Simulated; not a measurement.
# Does ZnCdS2 in P3m1 form from CdS and ZnS?

Plane-wave DFT with scalar-relativistic PAW potentials, cutoff 500 eV, Γ-centred meshes chosen by cell and gap, Gaussian smearing with energies taken to zero width. Every cell was relaxed (cell and atoms) in a run of its own, within the symmetry of its start. Functional: r2SCAN.

The ternary relaxed to P3m1, 4 atoms in the computed cell, a = 3.965 Å, c = 6.576 Å; sites (symmetry × multiplicity) Zn 3m. × 1, Cd 3m. × 1, S 3m. × 1 + 3m. × 1.

Total energies hold large constants for each element; a whole number of eV per atom of each element is taken off below, which cancels in a balanced reaction.

```tsv
compound	lowest structure computed	structures tried	V (Å³/atom)	gap on mesh (eV)	E (eV per formula unit, common shift removed)
ZnCdS2	P3m1	1	22.38	1.88	-2.9226
CdS	P6_3mc	3	25.39	1.63	-1.6151
ZnS	F-43m	6	19.56	2.70	-1.4503
```

Problem. Balance the reaction and work out its energy at 0 K.

Solution. The balance is CdS + ZnS → ZnCdS2. ΔE = 0.143 eV per formula unit, 36 meV/atom, and the volume changes by -0.4 %. This form of the ternary lies above these binaries, so at 0 K it is at best metastable, by at least this much: a few tens of meV per atom are within reach of entropy at synthesis temperatures (k_BT is 86 meV at 1000 K), though mixing entropy favours a disordered solid solution, not this ordered cell. Against the elements it is bound by 0.86 eV/atom, 24 times the size of this reaction energy: the binaries together are bound more strongly still, and stability is decided by the small difference. A lower form of a binary that wasn't tried would raise the value, and a lower form of the ternary would lower it.

An odd mesh misses points on the zone edge, so a gap read on it can be too wide.

Run times: 6 timed runs behind this (inputs of 2 to 32 atoms) took 6.8 to 90 s of wall time each (median 21 s), on 1 to 10 threads of various Arm Neoverse and Intel Xeon processors (where recorded). Launch command of the longest: `dft run input.yaml --threads 1 --pin off --max-ram 2560MiB --backend cpu --events-out ev --progress --plain --runs-dir out`. Some hosts were shared with other jobs. The program was a development build.
